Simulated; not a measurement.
# Relaxing Be2B

Computed with DFT PBE, scalar-relativistic, plane waves, PAW.

The start is a database structure of Be2B, space group Fm-3m (No. 225).

Input of the last, converged step (default PAW datasets):

```yaml
crystal:
  lattice:
    - [0.0, 2.2826938864, 2.2826938864]
    - [2.2826938864, 0.0, 2.2826938864]
    - [2.2826938864, 2.2826938864, 0.0]
  atoms:
    - { symbol: Be, position: [0.25, 0.25, 0.25] }
    - { symbol: Be, position: [0.75, 0.75, 0.75] }
    - { symbol: B, position: [0.0, 0.0, 0.0] }
basis:
  ecutwfc: 420
kpoints:
  mp_grid: { grid: [18, 18, 18] }
hamiltonian:
  xc: pbe
scf:
  occupations: { method: gaussian, width: 0.1 }
output:
  forces: true
  stress: true
  eigenvalues: true
relax:
  adjacent_minimum: "off"
  f_tol: 0.01
  max_steps: 80
  cell: { stress_tol: 0.05 }
```

Launched as:

```bash
dft run input.yaml --threads 1 --pin off --max-ram 2560MiB --backend cpu --events-out ev --progress --plain --runs-dir out
```

The run took 12 s on 1 thread of Arm Neoverse V1 (shared host), peak memory 0.33 GiB.

End of the output:

```
SCF converged after 4 iterations
Free energy (F): -341.319971 eV
Harris-Foulkes:  -341.319971 eV  (|F-HF|=4.89e-12)
Internal energy: -341.316710 eV  (E = F + TS)
E sigma→0 (E₀):  -341.318341 eV
Entropy (-TS):   -0.003261 eV (-1.087 meV/atom)
Fermi energy:    6.852117 eV
--- Per-component energies (eV) ---
  E_band       = 17.446906
  E_kinetic    = 89.627699
  E_local      = -23.594501  (includes V_loc(G=0)·N_el)
  E_nonlocal   = 21.122866
  E_hartree    = 7.612439
  E_xc         = -71.364746
  E_vxc        = -79.329390  (∫ρ·V_xc dr)
  E_paw        = -197.834706  (= ΣΔE_a)
  E_vpaw       = -5.604655  (= ΣTr[D̂ρ^β])
  E_aug_tail   = -0.000003  (compensation charges beyond the density's cutoff)
  E_ewald      = -166.885758
  E_smearing   = -0.003261  (= −TS)
  E_closure    = 0.000000  (closes the sum)
  Σ components = -341.319971   (vs F -341.319971, Δ=0.00e0)
--- Forces (eV/Å), atoms counted from 1 ---
  atom   1  Be     0.00000000     0.00000000     0.00000000
  atom   2  Be     0.00000000     0.00000000     0.00000000
  atom   3  B      0.00000000     0.00000000     0.00000000
  max |Σ_I F_I| component: 1.10e-17 eV/Å
--- Stress (GPa, compression-positive) ---
        0.000237       0.000000       0.000000
        0.000000       0.000237       0.000000
        0.000000       0.000000       0.000237
  P = ⅓ Tr σ = 0.0002 GPa (0.002 kbar)
--- Relaxed structure (3 steps of the walk, 3 accepted, 1 SCFs on fresh bases) ---
  F+E_penalty+E_count = -341.31997112 eV   max|allowed force component| = 3.701e-17 eV/Å   (the final SCF, on the basis selected at the relaxed cell)
  cell:  # Å, volume = 23.8463 Å³
    - [0.000000, 2.284531, 2.284531]
    - [2.284531, 0.000000, 2.284531]
    - [2.284531, 2.284531, 0.000000]
  atoms:
    - { symbol: Be, position: [0.25, 0.25, 0.25] }
    - { symbol: Be, position: [0.750000, 0.750000, 0.750000] }
    - { symbol: B, position: [0.000000, 0.000000, 0.000000] }
```

Absolute energies hang on the potentials; compare differences alone.

The result has space group Fm-3m (No. 225). Be is coordinated by 4 B at 1.98 Å and 6 Be at 2.28 Å; B has 8 Be at 1.98 Å.

Against the elements it lies at 0.04 eV/atom. Formation energies are uncorrected and refer to the elements' standard structures at the same level.

The k mesh leaves about 4 meV/atom of noise in metals.

Symmetry constrained the relaxation, so the result can be a saddle point.